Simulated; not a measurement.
# Bi2Pt: a short molecular-dynamics run

A trajectory of Bi2Pt, a database structure with 12 atoms that was not relaxed first: 30 steps of 1 fs under a Langevin thermostat at 100 K.

Method: DFT PBE, plane waves, PAW, scalar-relativistic, no spin polarisation.

## Step 1: The starting structure

The cell holds 12 atoms (Bi8Pt4): a = 6.756 Å, b = 6.756 Å, c = 6.756 Å, α = 90.00°, β = 90.00°, γ = 90.00°.

Structure file:

```cif
data_structure
_symmetry_space_group_name_H-M 'P 1'
_symmetry_Int_Tables_number 1
_cell_length_a 6.7560
_cell_length_b 6.7560
_cell_length_c 6.7560
_cell_angle_alpha 90.000
_cell_angle_beta 90.000
_cell_angle_gamma 90.000
_cell_volume 308.37
loop_
_atom_site_label
_atom_site_type_symbol
_atom_site_fract_x
_atom_site_fract_y
_atom_site_fract_z
_atom_site_occupancy
Pt1 Pt 0.00000 0.00000 0.00000 1
Pt2 Pt 0.50000 0.00000 0.50000 1
Pt3 Pt 0.50000 0.50000 0.00000 1
Pt4 Pt 0.00000 0.50000 0.50000 1
Bi1 Bi 0.37100 0.37100 0.37100 1
Bi2 Bi 0.12900 0.62900 0.87100 1
Bi3 Bi 0.87100 0.12900 0.62900 1
Bi4 Bi 0.62900 0.87100 0.12900 1
Bi5 Bi 0.62900 0.62900 0.62900 1
Bi6 Bi 0.87100 0.37100 0.12900 1
Bi7 Bi 0.12900 0.87100 0.37100 1
Bi8 Bi 0.37100 0.12900 0.87100 1
```

## Step 2: Dynamics

input.yaml

```yaml
crystal:
  lattice:
    - [6.756012, 0.0, 0.0]
    - [0.0, 6.756012, 0.0]
    - [0.0, 0.0, 6.756012]
  atoms:
    - { symbol: Pt, position: [0.0, 0.0, 0.0] }
    - { symbol: Pt, position: [0.5, 0.0, 0.5] }
    - { symbol: Pt, position: [0.5, 0.5, 0.0] }
    - { symbol: Pt, position: [0.0, 0.5, 0.5] }
    - { symbol: Bi, position: [0.371, 0.371, 0.371] }
    - { symbol: Bi, position: [0.129, 0.629, 0.871] }
    - { symbol: Bi, position: [0.871, 0.129, 0.629] }
    - { symbol: Bi, position: [0.629, 0.871, 0.129] }
    - { symbol: Bi, position: [0.629, 0.629, 0.629] }
    - { symbol: Bi, position: [0.871, 0.371, 0.129] }
    - { symbol: Bi, position: [0.129, 0.871, 0.371] }
    - { symbol: Bi, position: [0.371, 0.129, 0.871] }
kpoints:
  mp_grid: { grid: [2, 2, 2] }
magnetization:
  spin_polarized: false
scf:
  occupations: { method: fermi_dirac, width: 0.05 }
hamiltonian:
  pseudopotentials: { kind: paw }
  xc: pbe
basis:
  ecutwfc: 420
md:
  timestep: 1.0
  n_steps: 30
  ensemble: nvt_langevin
  temperature: 100.0
  initial_velocities: maxwell_boltzmann
  seed: 401076
```

Started as:

```
$ dft run input.yaml --threads 2 --pin off --max-ram 2560MiB --backend cpu --events-out ev --progress --plain --runs-dir out
```

Output, cut to the lines that bear on the results:

```text
Warning: md: disabling space-group detection — thermal motion breaks the input geometry's symmetry, so no spatial operation reduces the k-mesh or symmetrises the density; time reversal is kept, so that k and −k are solved as one point where they differ and the mesh holds both, and exact [...]
Warning: RAYON_NUM_THREADS=2 ignored (pool sized by the plan → 2); use --threads N
[...]
Pseudopotentials: kind: paw
Pseudopotential: Pt, paw, valence charge 18, recommended cutoff 420 eV (normal), Pt.paw
Pseudopotential: Bi, paw, valence charge 15, recommended cutoff 420 eV (normal), Bi.paw
Functional definition: PBE
[...]
Crystal: 12 atoms, lattice volume = 308.369 Å³
Basis set: ecut = 420 eV, 6031 PW (Γ), exchange–correlation on 96×96×96 points (8 copies of the dense FFT grid, shifted against one another)
Bands: 116, of which v1, the nominal top of the filled ones, is band 96 counted from 1 (95 counted from 0)
Symmetry: 1 space group operations
k-points: 8
[...]
SCF iter   1: F=—  HF=-149266.933245 eV  |F-HF|=—  |Δ(HF+E_count)|=         —  Δρ=3.72e-3  dr2=1.62e-2  ethr=1.77e-3  ⟨swp⟩=5.6  Hψ=3426  notcnv=0  defer=32
[...]
md step     0: t =     0.00 fs  T =    91.7 K  F+E_penalty+E_count = -149266.93489720 eV  E_kin = 0.142186 eV  (8 SCF iters)
[...]
md step     7: t =     7.00 fs  T =    76.7 K  F+E_penalty+E_count = -149266.94008969 eV  E_kin = 0.118981 eV  (3 SCF iters)
[...]
md step    14: t =    14.00 fs  T =    75.8 K  F+E_penalty+E_count = -149266.94074778 eV  E_kin = 0.117645 eV  (3 SCF iters)
[...]
md step    21: t =    21.00 fs  T =    96.3 K  F+E_penalty+E_count = -149266.93999439 eV  E_kin = 0.149362 eV  (3 SCF iters)
[...]
md step    28: t =    28.00 fs  T =    82.0 K  F+E_penalty+E_count = -149266.93624133 eV  E_kin = 0.127152 eV  (3 SCF iters)
md step    29: t =    29.00 fs  T =    86.2 K  F+E_penalty+E_count = -149266.93522878 eV  E_kin = 0.133741 eV  (3 SCF iters)
[...]
md step    30: t =    30.00 fs  T =    79.3 K  F+E_penalty+E_count = -149266.93405271 eV  E_kin = 0.123073 eV  (6 SCF iters)
SCF converged after 6 iterations
Free energy (F): -149266.934053 eV
[...]
E sigma→0 (E₀):  -149266.883137 eV
Entropy (-TS):   -0.101831 eV (-8.486 meV/atom)
Fermi energy:    13.468631 eV
[...]
--- Forces (eV/Å), atoms counted from 1 ---
  atom   1  Pt     0.13817215     0.06366200     0.06785947
  atom   2  Pt     0.03880024    -0.06460252    -0.14083508
  atom   3  Pt     0.07553458     0.05597598     0.26628702
  atom   4  Pt    -0.16224588     0.00484992     0.12898491
  atom   5  Bi    -0.12599378    -0.03218966    -0.44188213
  atom   6  Bi    -0.17494487    -0.06527225    -0.15755011
  atom   7  Bi     0.00325234     0.21551820     0.00390673
  atom   8  Bi     0.08308319    -0.09087756     0.22805335
[...]
--- MD trajectory: 30 steps, t = 0.0 → 30.0 fs ---
  final state: T = 79.3 K   F+E_penalty+E_count = -149266.93405271 eV   E_kin = 0.123073 eV
```

Wall time 4.9 min (2 threads of Arm Neoverse N1, shared host); peak memory 1 GiB.

## Step 3: What the atoms did

The trajectory, every 3 steps (energies from step 0); msd is the mean square displacement from the start, the centre of mass held:

| time (fs) | T (K) | potential energy change (meV/atom) | msd Bi (Å²) | msd Pt (Å²) |
| --- | --- | --- | --- | --- |
| 0.0 | 92 | 0.0 | 0.000 | 0.000 |
| 3.0 | 89 | -0.2 | 0.000 | 0.000 |
| 6.0 | 82 | -0.4 | 0.000 | 0.000 |
| 9.0 | 84 | -0.5 | 0.000 | 0.000 |
| 12.0 | 83 | -0.5 | 0.000 | 0.000 |
| 15.0 | 72 | -0.5 | 0.000 | 0.000 |
| 18.0 | 86 | -0.5 | 0.000 | 0.000 |
| 21.0 | 96 | -0.4 | 0.001 | 0.000 |
| 24.0 | 96 | -0.3 | 0.001 | 0.000 |
| 27.0 | 87 | -0.2 | 0.001 | 0.000 |
| 30.0 | 79 | 0.1 | 0.001 | 0.000 |

time (fs), T (K) and a bar:
```
      0.0         92 ####################
      1.0         89 ##################
      3.0         89 ##################
      4.0         87 ################
      5.0         77 #####
      7.0         77 #####
      8.0         77 #####
      9.0         84 ############
     10.0         79 #######
     12.0         83 ###########
     13.0         78 #######
     14.0         76 ####
     16.0         72 
     17.0         79 #######
     18.0         86 ##############
     20.0         94 ######################
     21.0         96 #########################
     22.0        101 ##############################
     23.0        100 #############################
     25.0         98 ###########################
     26.0         92 #####################
     27.0         87 ###############
     29.0         86 ###############
     30.0         79 #######
```

Pair distribution over the second half of the run:

| r (Å) | g Bi–Bi | g Pt–Bi |
| --- | --- | --- |
| 0.68 | 0.00 | 0.00 |
| 0.84 | 0.00 | 0.00 |
| 1.00 | 0.00 | 0.00 |
| 1.16 | 0.00 | 0.00 |
| 1.32 | 0.00 | 0.00 |
| 1.48 | 0.00 | 0.00 |
| 1.64 | 0.00 | 0.00 |
| 1.80 | 0.00 | 0.00 |
| 1.96 | 0.00 | 0.00 |
| 2.12 | 0.00 | 0.00 |
| 2.28 | 0.00 | 0.00 |
| 2.44 | 0.00 | 0.00 |
| 2.60 | 0.00 | 0.00 |
| 2.76 | 0.00 | 13.07 |
| 2.92 | 0.61 | 1.82 |
| 3.08 | 1.76 | 0.00 |
| 3.24 | 0.00 | 0.00 |

First peaks of g(r) (not always the tallest), and, where a minimum follows, the mean number of second-named atoms round a first-named one up to the next minimum:

| pair | peak (Å) | height | minimum (Å) | neighbours |
| --- | --- | --- | --- | --- |
| Bi–Bi | 3.00 | 1.8 | - | - |
| Pt–Bi | 2.76 | 13.1 | 3.00 | 6.0 |

## Step 4: Frames from the trajectory

Positions (Å) and forces (eV/Å):

```xyz
12
Lattice="6.756 0.000 0.000 0.000 6.756 0.000 0.000 0.000 6.756" Properties=species:S:1:pos:R:3:forces:R:3 pbc="T T T" time_fs=4.0 T=87 dE=-0.0037
Pt   -0.002    0.000   -0.003    0.033    0.002    0.021
Pt    3.376    0.002    3.380    0.018   -0.013   -0.018
Pt    3.378    3.375   -0.002    0.013    0.024    0.038
Pt    0.003    3.379    3.377   -0.037   -0.007    0.024
Bi    2.505    2.504    2.510   -0.167   -0.161   -0.214
Bi    0.878    4.252    5.884    0.123    0.152   -0.172
Bi    5.884    0.871    4.249   -0.167    0.192    0.158
Bi    4.250    5.883    0.871    0.167   -0.181    0.194
Bi    4.245    4.253    4.250    0.220    0.162    0.174
Bi    5.882    2.503    0.873   -0.152   -0.151    0.151
Bi    0.875    5.883    2.505    0.153   -0.166   -0.184
Bi    2.508    0.875    5.885   -0.204    0.147   -0.172
12
Lattice="6.756 0.000 0.000 0.000 6.756 0.000 0.000 0.000 6.756" Properties=species:S:1:pos:R:3:forces:R:3 pbc="T T T" time_fs=8.0 T=77 dE=-0.0056
Pt   -0.004   -0.001   -0.005    0.054    0.003    0.031
Pt    3.375    0.004    3.383    0.030   -0.029   -0.038
Pt    3.378    3.372   -0.004    0.022    0.040    0.079
Pt    0.004    3.381    3.377   -0.064   -0.015    0.038
Bi    2.505    2.501    2.513   -0.159   -0.137   -0.249
Bi    0.884    4.256    5.883    0.069    0.126   -0.155
Bi    5.882    0.869    4.249   -0.148    0.202    0.139
Bi    4.250    5.882    0.870    0.165   -0.176    0.210
Bi    4.241    4.256    4.251    0.256    0.143    0.163
Bi    5.880    2.500    0.875   -0.125   -0.122    0.124
Bi    0.879    5.882    2.503    0.130   -0.155   -0.179
Bi    2.510    0.878    5.884   -0.229    0.118   -0.163
12
Lattice="6.756 0.000 0.000 0.000 6.756 0.000 0.000 0.000 6.756" Properties=species:S:1:pos:R:3:forces:R:3 pbc="T T T" time_fs=11.0 T=79 dE=-0.0060
Pt   -0.005   -0.001   -0.006    0.068    0.016    0.034
Pt    3.374    0.005    3.384    0.038   -0.038   -0.052
Pt    3.378    3.371   -0.006    0.027    0.050    0.111
Pt    0.005    3.381    3.378   -0.083   -0.018    0.037
Bi    2.505    2.499    2.516   -0.156   -0.119   -0.276
Bi    0.888    4.259    5.881    0.034    0.100   -0.141
Bi    5.881    0.869    4.249   -0.132    0.205    0.130
Bi    4.250    5.881    0.869    0.162   -0.172    0.219
Bi    4.238    4.258    4.252    0.281    0.131    0.155
Bi    5.878    2.499    0.876   -0.103   -0.102    0.107
Bi    0.881    5.882    2.501    0.113   -0.150   -0.170
Bi    2.512    0.880    5.884   -0.250    0.097   -0.155
12
Lattice="6.756 0.000 0.000 0.000 6.756 0.000 0.000 0.000 6.756" Properties=species:S:1:pos:R:3:forces:R:3 pbc="T T T" time_fs=15.0 T=72 dE=-0.0057
Pt   -0.007   -0.002   -0.008    0.090    0.033    0.040
Pt    3.374    0.006    3.386    0.043   -0.052   -0.069
Pt    3.378    3.370   -0.009    0.030    0.053    0.153
Pt    0.007    3.382    3.379   -0.108   -0.018    0.038
Bi    2.506    2.497    2.520   -0.150   -0.095   -0.316
Bi    0.894    4.264    5.880   -0.013    0.064   -0.125
Bi    5.879    0.868    4.248   -0.109    0.213    0.118
Bi    4.251    5.879    0.868    0.150   -0.161    0.227
Bi    4.234    4.261    4.253    0.315    0.115    0.143
Bi    5.875    2.497    0.877   -0.072   -0.077    0.086
Bi    0.885    5.882    2.499    0.090   -0.149   -0.159
Bi    2.513    0.882    5.883   -0.266    0.074   -0.135
12
Lattice="6.756 0.000 0.000 0.000 6.756 0.000 0.000 0.000 6.756" Properties=species:S:1:pos:R:3:forces:R:3 pbc="T T T" time_fs=19.0 T=89 dE=-0.0055
Pt   -0.009   -0.002   -0.009    0.107    0.043    0.042
Pt    3.375    0.006    3.387    0.040   -0.054   -0.085
Pt    3.377    3.369   -0.011    0.038    0.058    0.183
Pt    0.008    3.381    3.379   -0.127   -0.007    0.054
Bi    2.506    2.494    2.524   -0.143   -0.078   -0.351
Bi    0.899    4.270    5.880   -0.059    0.029   -0.126
Bi    5.876    0.866    4.249   -0.079    0.214    0.098
Bi    4.251    5.877    0.868    0.135   -0.145    0.226
Bi    4.231    4.264    4.253    0.345    0.093    0.138
Bi    5.873    2.495    0.878   -0.048   -0.057    0.065
Bi    0.888    5.881    2.496    0.062   -0.146   -0.139
Bi    2.512    0.885    5.879   -0.272    0.051   -0.107
12
Lattice="6.756 0.000 0.000 0.000 6.756 0.000 0.000 0.000 6.756" Properties=species:S:1:pos:R:3:forces:R:3 pbc="T T T" time_fs=22.0 T=101 dE=-0.0048
Pt   -0.011   -0.002   -0.009    0.118    0.046    0.046
Pt    3.375    0.005    3.387    0.039   -0.057   -0.096
Pt    3.376    3.368   -0.012    0.046    0.059    0.204
Pt    0.008    3.380    3.378   -0.138   -0.001    0.071
Bi    2.506    2.492    2.527   -0.139   -0.065   -0.376
Bi    0.903    4.274    5.880   -0.094    0.002   -0.130
Bi    5.874    0.865    4.251   -0.057    0.214    0.074
Bi    4.251    5.876    0.867    0.124   -0.128    0.226
Bi    4.229    4.266    4.254    0.367    0.075    0.133
Bi    5.871    2.495    0.879   -0.032   -0.044    0.051
Bi    0.891    5.880    2.493    0.038   -0.138   -0.120
Bi    2.510    0.887    5.876   -0.271    0.036   -0.082
12
Lattice="6.756 0.000 0.000 0.000 6.756 0.000 0.000 0.000 6.756" Properties=species:S:1:pos:R:3:forces:R:3 pbc="T T T" time_fs=26.0 T=92 dE=-0.0031
Pt   -0.013   -0.001   -0.009    0.127    0.054    0.052
Pt    3.374    0.004    3.388    0.040   -0.059   -0.114
Pt    3.375    3.367   -0.013    0.060    0.057    0.234
Pt    0.009    3.380    3.377   -0.153    0.001    0.097
Bi    2.507    2.489    2.531   -0.132   -0.049   -0.409
Bi    0.908    4.281    5.880   -0.137   -0.033   -0.139
Bi    5.871    0.864    4.254   -0.026    0.214    0.038
Bi    4.252    5.874    0.866    0.103   -0.107    0.224
Bi    4.226    4.269    4.256    0.395    0.051    0.123
Bi    5.871    2.494    0.878   -0.021   -0.027    0.034
Bi    0.895    5.878    2.489    0.005   -0.120   -0.095
Bi    2.507    0.890    5.871   -0.262    0.017   -0.044
12
Lattice="6.756 0.000 0.000 0.000 6.756 0.000 0.000 0.000 6.756" Properties=species:S:1:pos:R:3:forces:R:3 pbc="T T T" time_fs=30.0 T=79 dE=0.0008
Pt   -0.015   -0.001   -0.011    0.138    0.064    0.068
Pt    3.374    0.004    3.390    0.039   -0.065   -0.141
Pt    3.374    3.366   -0.015    0.076    0.056    0.266
Pt    0.009    3.379    3.375   -0.162    0.005    0.129
Bi    2.508    2.487    2.535   -0.126   -0.032   -0.442
Bi    0.913    4.286    5.881   -0.175   -0.065   -0.158
Bi    5.867    0.863    4.256    0.003    0.216    0.004
Bi    4.252    5.874    0.864    0.083   -0.091    0.228
Bi    4.224    4.272    4.257    0.420    0.028    0.114
Bi    5.871    2.493    0.878   -0.018   -0.015    0.016
Bi    0.898    5.876    2.485   -0.022   -0.103   -0.076
Bi    2.504    0.892    5.867   -0.257    0.003   -0.009
```

## Step 5: Results

| quantity | value |
| --- | --- |
| length | 30 steps of 1 fs |
| temperature, first and last step | 92 and 79 K |
| temperature, second half | mean 88 K, from 72 to 101 K |
| potential energy, second half | -0 meV/atom from the start |
| mean square displacement, second half | Bi 0.001, Pt 0.000 Å² |

What this shows: Against a set 100 K the second half averages 88 K with a spread of 9 K (in equilibrium 12 atoms would scatter by about 24 K, over a far longer run). No atom gets farther than 0.05 Å from its start, with the drift of the whole removed, against a typical distance of 2.8 Å between sites at the start. 30 fs on 12 atoms is far too short and small for converged averages. The k-mesh is coarse for this cell.
